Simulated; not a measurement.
The cell comes from COD entry 1011323, which wasn't checked; take it as a given geometry. It is an old determination, and later ones may differ. The listed cell was then made from it by scaling, straining or moving an atom.

An input for NbC: DFT, PBE, all-electron LAPW, scalar-relativistic.

Command: `dft run input.yaml --threads 1 --pin off --max-ram 3072MiB --backend cpu --events-out ev --progress --plain --runs-dir out` The run took 54 s on 1 thread of Intel(R) Xeon(R) Platinum 8375C CPU @ 2.90GHz (Ice Lake), with other jobs on the host, peak memory 0.89 GiB.

```yaml
crystal:
  lattice:
    - [0.0, 2.244, 2.2]
    - [2.244, 0.0, 2.2]
    - [2.244, 2.244, 0.0]
  atoms:
    - { symbol: Nb, position: [0.0, 0.0, 0.0] }
    - { symbol: C, position: [0.5, 0.5, 0.5] }
kpoints:
  mp_grid: { grid: [14, 14, 14] }
  band_path:
    path:
      - [0.0, 0.0, 0.0]
      - [0.0, 0.5, 0.5]
      - [0.25, 0.75, 0.5]
      - [0.0, 0.5, 0.0]
      - [0.0, 0.0, 0.0]
      - [0.5, 0.5, 0.0]
      - [0.38005, 0.61995, 0.0]
      - [-0.38005, 0.38005, 0.0]
      - [0.0, 0.0, 0.0]
    npoints: 5
scf:
  occupations: { method: fermi_dirac, width: 0.08 }
hamiltonian:
  xc: pbe
  pseudopotentials: { kind: all_electron, lapw: { basis_error: 0.00025 } }
output:
  forces: true
  stress: true
  eigenvalues: true
```

Set-up and iterations as logged by the program (the results part is left out, to be predicted):

```
LAPW: plane waves up to 9.519 Å⁻¹, error target 2.5e-4 eV per atom; small_component_spin mean_spin; C in spheres of 0.974 Å, 6 of its electrons in bands, Dirac shells []; Nb in spheres of 1.226 Å, 31 of its electrons in bands, Dirac shells []
Engine: dft
Pseudopotentials: kind: all_electron
Pseudopotential: Nb, LAPW, valence charge 31, Koelling and Harmon's equation, gaussian nucleus
Pseudopotential: C, LAPW, valence charge 6, Koelling and Harmon's equation, gaussian nucleus
Functional definition: PBE
  parameter kappa = 0.804
  parameter beta = 0.06672455060314922
  exchange = pbe_x(kappa = kappa, mu = beta*pi^2/3)
  correlation = pbe_c(beta = beta)
Crystal: 2 atoms, lattice volume = 22.156 Å³
Basis set: ecut = 345.2599187320024 eV, 331 PW (Γ), exchange–correlation at level 2
Bands: 23, of which v1, the nominal top of the filled ones, is band 19 counted from 1 (18 counted from 0)
Symmetry: 16 space group operations
Space group: I4/mmm (ITA 139), of the structure as read, at distance tolerance 2.8e-5 Å
k-points: 244 of 2744
Non-local potential: Nb, projectors of the file, none
Non-local potential: C, projectors of the file, none
Initial density: superposition of atomic densities (chi_scale 0.1, normalization cell, long waves kept (reshape's long-wave potential 0.00 eV rms))
Initial wavefunctions: plane waves of lowest kinetic energy (no species holds an atomic orbital)
Functional: x = pbe(κ = 0.804, μ = 0.2195149727645171), c = pbe(β = 0.06672455060314922)
iter 1 solved again at ethr=2.59e-2 eV; its pass at ethr=1.00e-1 eV (dr2=9.59e0 eV) is discarded
SCF iter   1: F=—  HF=-104987.375999 eV  |F-HF|=—  |Δ(HF+E_count)|=         —  Δρ=1.81e-1  dr2=9.59e0  ethr=2.59e-2  ⟨swp⟩=2.0  Hψ=35702  notcnv=0
iter 2 solved again at ethr=5.73e-4 eV; its pass at ethr=2.59e-2 eV (dr2=2.12e-1 eV) is discarded
SCF iter   2: F=—  HF=-104983.680365 eV  |F-HF|=—  |Δ(HF+E_count)|=    3.70e0  Δρ=3.16e-2  dr2=2.12e-1  ethr=5.73e-4  ⟨swp⟩=2.0  Hψ=62206  notcnv=0
automatic band count: the SCF goes on with 27 bands, as 23 were too few: the levels above may hold too much charge
SCF iter   3: F=—  HF=-104983.696877 eV  |F-HF|=—  |Δ(HF+E_count)|=         —  Δρ=3.63e-2  dr2=4.06e-1  ethr=5.73e-4  ⟨swp⟩=2.0  Hψ=20081  notcnv=0  defer=1
the basis was enlarged: its passes take 233.3 KiB over the memory plan, 1 of 1 planned eigensolver slots
SCF iter   4: F=—  HF=-104983.672035 eV  |F-HF|=—  |Δ(HF+E_count)|=   2.48e-2  Δρ=5.92e-3  dr2=3.75e-3  ethr=5.73e-4  ⟨swp⟩=2.0  Hψ=18861  notcnv=0
SCF iter   5: F=—  HF=-104983.665743 eV  |F-HF|=—  |Δ(HF+E_count)|=   6.29e-3  Δρ=2.59e-3  dr2=1.38e-3  ethr=1.01e-5  ⟨swp⟩=2.0  Hψ=18279  notcnv=0
SCF iter   6: F=—  HF=-104983.665420 eV  |F-HF|=—  |Δ(HF+E_count)|=   3.22e-4  Δρ=1.20e-3  dr2=4.20e-4  ethr=3.73e-6  ⟨swp⟩=2.0  Hψ=18274  notcnv=0
SCF iter   7: F=—  HF=-104983.665337 eV  |F-HF|=—  |Δ(HF+E_count)|=   8.30e-5  Δρ=4.17e-4  dr2=4.02e-5  ethr=1.14e-6  ⟨swp⟩=2.0  Hψ=18274  notcnv=0
SCF iter   8: F=—  HF=-104983.665322 eV  |F-HF|=—  |Δ(HF+E_count)|=   1.50e-5  Δρ=7.04e-5  dr2=1.15e-6  ethr=1.09e-7  ⟨swp⟩=2.0  Hψ=18274  notcnv=0
SCF iter   9: F=—  HF=-104983.665322 eV  |F-HF|=—  |Δ(HF+E_count)|=   2.02e-7  Δρ=3.29e-5  dr2=2.95e-7  ethr=3.11e-9  ⟨swp⟩=2.0  Hψ=18274  notcnv=0
SCF iter  10: F=-104983.665322 eV  HF=-104983.665322 eV  |F-HF|=3.06e-10  |Δ(HF+E_count)|=   5.62e-8  Δρ=4.44e-6  dr2=4.14e-9  ethr=7.98e-10  ⟨swp⟩=2.0  Hψ=18274  notcnv=0
```

Spin polarisation is left out, and whether a magnetic state lies lower isn't shown here.

(1) What pressure will this run report?

(2) Is there a band gap?

Answers

(1) 5.83 GPa (positive in compression).

(2) none: with an odd electron count and no spin polarisation the bands can't all be full, a metal in this set-up (spin order or a larger cell could open a gap).
